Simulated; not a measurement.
# Sensitivity of the gradients in Mg₃Si₂H₄O₉ to the input

This input was run with an electronic-structure code:

```yaml
crystal:
  lattice:
    - [5.325, 0.0, 0.0]
    - [-2.6625, 4.6115852752, 0.0]
    - [0.0, 0.0, 7.259]
  atoms:
    - { symbol: Mg, position: [0.3311156445, 0.0, 0.4623382298] }
    - { symbol: Mg, position: [0.0, 0.3311156445, 0.4623382298] }
    - { symbol: Mg, position: [0.6688843555, 0.6688843555, 0.4623382298] }
    - { symbol: Si, position: [0.3333333333, 0.6666666667, 0.0768933743] }
    - { symbol: Si, position: [0.6666666667, 0.3333333333, 0.0768933743] }
    - { symbol: H, position: [0.6501440022, 0.0, 0.7294241722] }
    - { symbol: H, position: [0.0, 0.6501440022, 0.7294241722] }
    - { symbol: H, position: [0.3498559978, 0.3498559978, 0.7294241722] }
    - { symbol: H, position: [0.0, 0.0, 0.1737657809] }
    - { symbol: O, position: [0.3333333333, 0.6666666667, 0.2976585632] }
    - { symbol: O, position: [0.6666666667, 0.3333333333, 0.2976585632] }
    - { symbol: O, position: [0.5129773098, 0.0, 0.9912681124] }
    - { symbol: O, position: [0.0, 0.5129773098, 0.9912681124] }
    - { symbol: O, position: [0.4870226902, 0.4870226902, 0.9912681124] }
    - { symbol: O, position: [0.6649832976, 0.0, 0.5963947286] }
    - { symbol: O, position: [0.0, 0.6649832976, 0.5963947286] }
    - { symbol: O, position: [0.3350167024, 0.3350167024, 0.5963947286] }
    - { symbol: O, position: [0.0, 0.0, 0.3066546151] }
kpoints:
  mp_grid: { grid: [5, 5, 4] }
scf:
  occupations: { method: fermi_dirac, width: 0.02 }
  eigensolver: { kind: davidson }
hamiltonian:
  xc: pbe
  pseudopotentials: { kind: paw }
output:
  forces: true
  stress: true
  populations: true
  efg:
    quadrupole_moments_barn: { Mg: 0.1994, H: 0.00285783, O: -0.02558 }
    contact_densities: true
total_charge: 1
basis:
  precision: f64
```

It converged. Of its output the block on the nuclei alone is shown, without the SCF iterations, energies, forces and stress (one atom of each set):

```
--- PAW observables at the nuclei: V_zz in 10²¹ V/m², potentials from the cell's mean, atoms counted from 1 ---
  atom   1  Mg V_zz =    +0.488772   η = 0.5019   by run symmetry: allowed   C_q = +2.3566 MHz
            electrostatic potential = -1101.165448 V   contact ρ = 7796.094064 e/Å³
  atom   4  Si V_zz =    -1.730322   η = 0.0000   by run symmetry: allowed
            electrostatic potential = -1354.966132 V   contact ρ = 12801.843634 e/Å³
  atom   6  H  V_zz =    +4.126394   η = 0.0046   by run symmetry: allowed   C_q = +0.2851 MHz
            electrostatic potential = -37.671736 V   contact ρ = 2.973462 e/Å³
  atom   9  H  V_zz =    +4.461364   η = 0.0000   by run symmetry: allowed   C_q = +0.3083 MHz
            electrostatic potential = -37.439161 V   contact ρ = 3.061846 e/Å³
  atom  10  O  V_zz =    +3.544104   η = 0.0000   by run symmetry: allowed   C_q = -2.1921 MHz
            electrostatic potential = -619.656299 V   contact ρ = 2155.448131 e/Å³
  atom  12  O  V_zz =    +8.552885   η = 0.2674   by run symmetry: allowed   C_q = -5.2901 MHz
            electrostatic potential = -619.005895 V   contact ρ = 2154.427879 e/Å³
  atom  15  O  V_zz =    +9.222963   η = 0.0847   by run symmetry: allowed   C_q = -5.7046 MHz
            electrostatic potential = -619.484921 V   contact ρ = 2154.874991 e/Å³
  atom  18  O  V_zz =   +10.900532   η = 0.0000   by run symmetry: allowed   C_q = -6.7422 MHz
            electrostatic potential = -619.315799 V   contact ρ = 2155.265014 e/Å³
```

**Question.** Can these gradients be trusted, and how do they compare with a run on standard settings?

**Answer.** Only as results of these settings. Against the standard input the change is `total_charge`: not typed → 1; `scf.eigensolver.kind`: not typed → davidson; `basis.precision`: not typed → f64. A site carries the number of its first atom; V_zz in 10²¹ V/m².

| site | V_zz standard | η standard | V_zz here | η here |
| --- | --- | --- | --- | --- |
| Mg | 0.67 | 0.70 | 0.49 | 0.50 |
| Si | -2.09 | 0.00 | -1.73 | 0.00 |
| H6 | 4.22 | 0.01 | 4.13 | 0.00 |
| H9 | 4.56 | 0.00 | 4.46 | 0.00 |
| O10 | 5.25 | 0.00 | 3.54 | 0.00 |
| O12 | 9.21 | 0.29 | 8.55 | 0.27 |
| O15 | 12.59 | 0.00 | 9.22 | 0.08 |
| O18 | 13.94 | 0.00 | 10.90 | 0.00 |

The largest change of V_zz is on O15, from 12.59 to 9.22. In per cent, |V_zz| changes by -17 on Si, -2 on H, -33 to -7 on O (all sites that start above 2). Where |V_zz| stays above 0.1, η moves most on Mg, from 0.70 to 0.50. The changed cell holds a charge of +1 on a uniform background, so it isn't the neutral crystal. It has an odd number of electrons and no spin polarisation, so the extra carrier is shared by both spins and spread out, where a real one carries spin and can localise. At these positions, which the reference run relaxed to, the changed run has forces up to 1.0 eV/Å, so its atoms aren't at their own equilibrium. The gap no longer holds the Fermi energy in the changed run, so its gradients also hang on the k-mesh and the smearing.

On the reference run: The entry's hydrogen positions were far off; the other atoms hardly move on relaxation.

Timing: of two timed runs behind this (inputs of 18 atoms), the shorter needed 33 s of wall time and the longer 78 s, on one thread of Intel Xeon 6975P-C (Granite Rapids). Launch command: `dft run input.yaml --threads 1 --pin off --max-ram 2560MiB --backend cpu --events-out ev --progress --plain --runs-dir out`. The hosts were shared, and the program was a development build.
